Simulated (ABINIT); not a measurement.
# YSb (Fm-3m) in ABINIT: notebook, part 2 of 2

ABINIT 10.8.3 (patched build).

### Step 3. Equation of state, BLYP+D3(BJ)

File run.abi:

```
# Datasets: one volume each
ndtset 7
getwfk -1
scalecart1 3*0.9795861087
scalecart2 3*0.9864848297
scalecart3 3*0.9932883884
scalecart4 3*1.0000000000
scalecart5 3*1.0066227096
scalecart6 3*1.0131594038
scalecart7 3*1.0196128224

# Pseudopotentials
pp_dirpath "./"
pseudos "Sb.GGA_PBE-JTH.xml, Y.GGA_PBE-JTH.xml"

# Structure
acell 3*1.0 Angstrom
rprim
     0.0000000000     3.0950000000     3.0950000000
     3.0950000000     0.0000000000     3.0950000000
     3.0950000000     3.0950000000     0.0000000000
ntypat 2
znucl 51 39
natom 2
typat 1 2
xred
     0.0000000000     0.0000000000     0.0000000000
     0.5000000000     0.5000000000     0.5000000000

# Plane-wave basis
ecut 408.170794 eV
pawecutdg 30.0

# k points
kptopt 1
ngkpt 8 8 8
nshiftk 1
shiftk 0.0 0.0 0.0

# Exchange and correlation
ixc -106131
vdw_xc 7

# Bands and occupations
nband 17
occopt 3
tsmear 0.05 eV

# SCF cycle
nstep 100
tolvrs 1.0e-9

# Output
iomode 3
prtwf 1
prtden 0
prteig 0
prtebands 0
enunit 2
```

Potentials or basis: JTH PAW PBE v2.0.

Command:

```sh
$ abinit run.abi > log 2>&1
```

run.abo:

```text
.Version 10.8.3 of ABINIT
 DATASET    1 : space group Fm -3 m (#225); Bravais cF (face-center cubic)
================================================================================
 Values of the parameters that define the memory need for DATASET  1.
     intxc =       0    ionmov =       0      iscf =      17    lmnmax =      18
     lnmax =       6     mgfft =      30  mpssoang =       3    mqgrid =    3001
     natom =       2  nloc_mem =       2    nspden =       1   nspinor =       1
    nsppol =       1      nsym =      48    n1xccc =       1    ntypat =       2
    occopt =       3   xclevel =       2
       mpw =        1052          nfft =       27000          nkpt =          29
 PAW method is used; the additional fine FFT grid is defined by:
   mgfftf=        40    nfftf =     64000
================================================================================
================================================================================
[... 71 lines left out ...]
 DATASET    7 : space group Fm -3 m (#225); Bravais cF (face-center cubic)
[... 1503 lines left out ...]
                      -0.0000000000E+00 -0.0000000000E+00 -0.0000000000E+00
            fcart5    -0.0000000000E+00 -0.0000000000E+00 -0.0000000000E+00
                      -0.0000000000E+00 -0.0000000000E+00 -0.0000000000E+00
[... 38 lines left out ...]
                       0.0000000000E+00  0.0000000000E+00  0.0000000000E+00
           xangst1     0.0000000000E+00  0.0000000000E+00  0.0000000000E+00
                       3.0318190064E+00  3.0318190064E+00  3.0318190064E+00
           xangst2     0.0000000000E+00  0.0000000000E+00  0.0000000000E+00
                       3.0531705479E+00  3.0531705479E+00  3.0531705479E+00
           xangst3     0.0000000000E+00  0.0000000000E+00  0.0000000000E+00
                       3.0742275621E+00  3.0742275621E+00  3.0742275621E+00
           xangst4     0.0000000000E+00  0.0000000000E+00  0.0000000000E+00
                       3.0950000000E+00  3.0950000000E+00  3.0950000000E+00
           xangst5     0.0000000000E+00  0.0000000000E+00  0.0000000000E+00
                       3.1154972862E+00  3.1154972862E+00  3.1154972862E+00
           xangst6     0.0000000000E+00  0.0000000000E+00  0.0000000000E+00
                       3.1357283548E+00  3.1357283548E+00  3.1357283548E+00
           xangst7     0.0000000000E+00  0.0000000000E+00  0.0000000000E+00
                       3.1557016853E+00  3.1557016853E+00  3.1557016853E+00
             xred      0.0000000000E+00  0.0000000000E+00  0.0000000000E+00
                       5.0000000000E-01  5.0000000000E-01  5.0000000000E-01
 Calculation completed.
```

Results:

| Property | Result |
| --- | --- |
| Equilibrium volume | 28.58 Å³/atom |
| Bulk modulus | 67 GPa |
| Pressure derivative of the bulk modulus | 4.2 |

Energy against volume, from the lowest point:
| volume (Å³/atom) | energy (meV/atom) |
| --- | --- |
| 27.868 | 3.72 |
| 28.461 | 0.00 |
| 29.054 | 1.32 |
| 29.647 | 7.61 |
| 30.240 | 18.01 |
| 30.833 | 32.08 |
| 31.426 | 49.73 |

Caveat: the cutoff is too short for stress, so the log's stress isn't used; pressures at fixed basis lie under the slope of the energies; the PAW data sets were made with another functional, which shifts forces and pressure a little.

### Step 4. Band structure, PBE, spin-orbit coupling, no magnetisation

File run.abi:

```
ndtset 2

pp_dirpath "./"
pseudos "Sb.GGA_PBE-JTH_sp.xml, Y.GGA_PBE-JTH.xml"

acell 8.2713141937 8.2713141937 8.2713141937
rprim
     0.0000000000     0.7071067812     0.7071067812
     0.7071067812     0.0000000000     0.7071067812
     0.7071067812     0.7071067812     0.0000000000
ntypat 2
znucl 51 39
natom 2
typat 1 2
xred
     0.0000000000     0.0000000000     0.0000000000
     0.5000000000     0.5000000000     0.5000000000

ecut 20.0
pawecutdg 40.0

ixc 11

occopt 3
tsmear 0.05 eV

nspinor 2
nspden 1
pawspnorb 1

nstep 100

iomode 3
prtwf 0
prteig 0
prtebands 0
enunit 1
prtden1 1

kptopt1 4
ngkpt1 8 8 8
nshiftk1 1
shiftk1 0.0 0.0 0.0
nband1 24
tolvrs1 1.0e-9

iscf2 -2
getden2 1
nband2 32
nbdbuf2 2
tolwfr2 1.0e-12
kptopt2 -9
ndivsm2 8
prteig2 1
kptbounds2
     0.0000000000     0.0000000000     0.0000000000
     0.5000000000     0.0000000000     0.5000000000
     0.5000000000     0.2500000000     0.7500000000
     0.3750000000     0.3750000000     0.7500000000
     0.0000000000     0.0000000000     0.0000000000
     0.5000000000     0.5000000000     0.5000000000
     0.6250000000     0.2500000000     0.6250000000
     0.5000000000     0.2500000000     0.7500000000
     0.5000000000     0.5000000000     0.5000000000
     0.3750000000     0.3750000000     0.7500000000
```

Potentials or basis: JTH PAW PBE v2.0 sp.

Command:

```sh
$ abinit run.abi > log 2>&1
```

Results (log left out):

```
Free energy                                           : -1210.0058 eV
Pressure                                              : 0.4 GPa
Band gap on the k mesh                                : none (metal or under the smearing width)
Valence electrons inside the program's atomic spheres : Sb 2.44; Y 8.03
```

Levels at the corners of the path, in eV from the Fermi level:
```csv
point,band 14,band 15,band 16,band 17,band 18,band 19
Γ,0.93,0.93,0.93,1.02,1.02,1.02
X,-1.01,-0.58,-0.58,-0.52,-0.52,2.45
W,-2.40,-2.21,-2.21,2.25,2.25,2.36
K,-2.64,-1.37,-1.37,1.00,1.00,3.10
Γ,0.93,0.93,0.93,1.02,1.02,1.02
L,-1.96,-1.70,-1.70,2.89,2.89,2.91
U,-2.64,-1.37,-1.37,1.00,1.00,3.10
W,-2.40,-2.21,-2.21,2.25,2.25,2.36
L,-1.96,-1.70,-1.70,2.89,2.89,2.91
K,-2.64,-1.37,-1.37,1.00,1.00,3.10
```

Caveat: this set keeps more shells in the core, which shifts pressures and gaps.

### Step 5. Band structure, PBEsol, spin-orbit coupling, no magnetisation

Edit run.abi of step 4 so:

```diff
@@ -5,7 +5,7 @@
 
-acell 8.2713141937 8.2713141937 8.2713141937
+acell 3*1.0
 rprim
-     0.0000000000     0.7071067812     0.7071067812
-     0.7071067812     0.0000000000     0.7071067812
-     0.7071067812     0.7071067812     0.0000000000
+     0.0000000000     5.8487023557     5.8487023557
+     5.8487023557     0.0000000000     5.8487023557
+     5.8487023557     5.8487023557     0.0000000000
 ntypat 2
@@ -21,6 +21,6 @@
 
-ixc 11
+ixc -116133
 
 occopt 3
-tsmear 0.05 eV
+tsmear 0.00183747
 
@@ -54,2 +54,3 @@
 prteig2 1
+prtvol2 -3
 kptbounds2
```

Command:

```sh
$ abinit run.abi > log 2>&1
```

Results (log left out):

```yaml
Free_energy: -1210.2141 eV
Pressure: -2.1 GPa
Band_gap_on_the_k_mesh: none (metal or under the smearing width)
Valence_electrons_inside_the_program's_atomic_spheres: Sb 2.43; Y 8.03
```

Levels at the corners of the path, in eV from the Fermi level:
| point | band 14 | band 15 | band 16 | band 17 | band 18 | band 19 |
| --- | --- | --- | --- | --- | --- | --- |
| Γ | 0.95 | 0.95 | 0.95 | 1.00 | 1.00 | 1.00 |
| X | -1.00 | -0.57 | -0.57 | -0.55 | -0.55 | 2.47 |
| W | -2.40 | -2.21 | -2.21 | 2.24 | 2.24 | 2.35 |
| K | -2.65 | -1.36 | -1.36 | 0.98 | 0.98 | 3.09 |
| Γ | 0.95 | 0.95 | 0.95 | 1.00 | 1.00 | 1.00 |
| L | -1.95 | -1.69 | -1.69 | 2.88 | 2.88 | 2.90 |
| U | -2.65 | -1.36 | -1.36 | 0.98 | 0.98 | 3.09 |
| W | -2.40 | -2.21 | -2.21 | 2.24 | 2.24 | 2.35 |
| L | -1.95 | -1.69 | -1.69 | 2.88 | 2.88 | 2.90 |
| K | -2.65 | -1.36 | -1.36 | 0.98 | 0.98 | 3.09 |

Caveat: the PAW data sets were made with another functional, which shifts forces and pressure a little; this set keeps more shells in the core, which shifts pressures and gaps.

### Step 6. Equation of state, BP86+D3

File run.abi:

```
# Datasets: one volume each
ndtset 7
getwfk -1
scalecart1 3*0.9795861087
scalecart2 3*0.9864848297
scalecart3 3*0.9932883884
scalecart4 3*1.0000000000
scalecart5 3*1.0066227096
scalecart6 3*1.0131594038
scalecart7 3*1.0196128224

# Pseudopotentials
pp_dirpath "./"
pseudos "Sb.GGA_PBE-JTH.xml, Y.GGA_PBE-JTH.xml"

# Structure
acell 8.2713141937 8.2713141937 8.2713141937
rprim
     0.0000000000     0.7071067812     0.7071067812
     0.7071067812     0.0000000000     0.7071067812
     0.7071067812     0.7071067812     0.0000000000
ntypat 2
znucl 51 39
natom 2
typat 1 2
xred
     0.0000000000     0.0000000000     0.0000000000
     0.5000000000     0.5000000000     0.5000000000

# Plane-wave basis
ecut 15.0
pawecutdg 30.0

# k points
kptopt 1
ngkpt 8 8 8
nshiftk 1
shiftk 0.0 0.0 0.0

# Exchange and correlation
ixc -106132
vdw_xc 6

# Bands and occupations
nband 17
occopt 3
tsmear 0.05 eV

# SCF cycle
nstep 100
tolvrs 1.0e-9

# Output
iomode 3
prtwf 1
prtden 0
prteig 0
prtebands 0
enunit 2
```

Potentials or basis: JTH PAW PBE v2.0.

Command:

```sh
$ abinit run.abi > log 2>&1
```

The run converged. Its results:

```yaml
Equilibrium_volume: 29.03 Å³/atom
Bulk_modulus: 63 GPa
Pressure_derivative_of_the_bulk_modulus: 3.5
```

Energy against volume, from the lowest point:
| volume (Å³/atom) | energy (meV/atom) |
| --- | --- |
| 27.868 | 9.66 |
| 28.461 | 2.27 |
| 29.054 | 0.00 |
| 29.647 | 2.59 |
| 30.240 | 9.40 |
| 30.833 | 20.12 |
| 31.426 | 34.54 |

Caveat: the cutoff is too short for stress, so the log's stress isn't used; pressures at fixed basis lie under the slope of the energies; the PAW data sets were made with another functional, which shifts forces and pressure a little. The run has no spin-orbit coupling, so splittings on Sb are missing.

### Step 7. Overview

| task | level | potentials or basis | spin | cutoff (eV) | fine-grid cutoff | gap on the mesh (eV) | pressure (GPa) | V0 of scaled cells (Å³/atom) | B0 (GPa) |
| --- | --- | --- | --- | --- | --- | --- | --- | --- | --- |
| equation of state | WC | JTH PAW PBE v2.0 | off | 408 | 816.342 eV | - | - | 28.70 | 66 |
| equation of state | BLYP+D3(BJ) | JTH PAW PBE v2.0 | off | 408 | 816.342 eV | - | - | 28.58 | 67 |
| band structure | PBE | JTH PAW PBE v2.0 sp | SOC, no magnetisation | 544 | 1088.46 eV | none | 0.4 | - | - |
| band structure | PBEsol | JTH PAW PBE v2.0 sp | SOC, no magnetisation | 544 | 1088.46 eV | none | -2.1 | - | - |
| equation of state | BP86+D3 | JTH PAW PBE v2.0 | off | 408 | 816.342 eV | - | - | 29.03 | 63 |

Alike in all rows: cell as given; k mesh 8 × 8 × 8; smearing fermi-dirac 0.05 eV.

Caveats: the PAW data sets were made with another functional, which shifts forces and pressure a little (some runs); pressures at fixed basis lie under the slope of the energies (some runs); this set keeps more shells in the core, which shifts pressures and gaps (some runs).

Absolute energies hang on the potentials; compare differences alone.
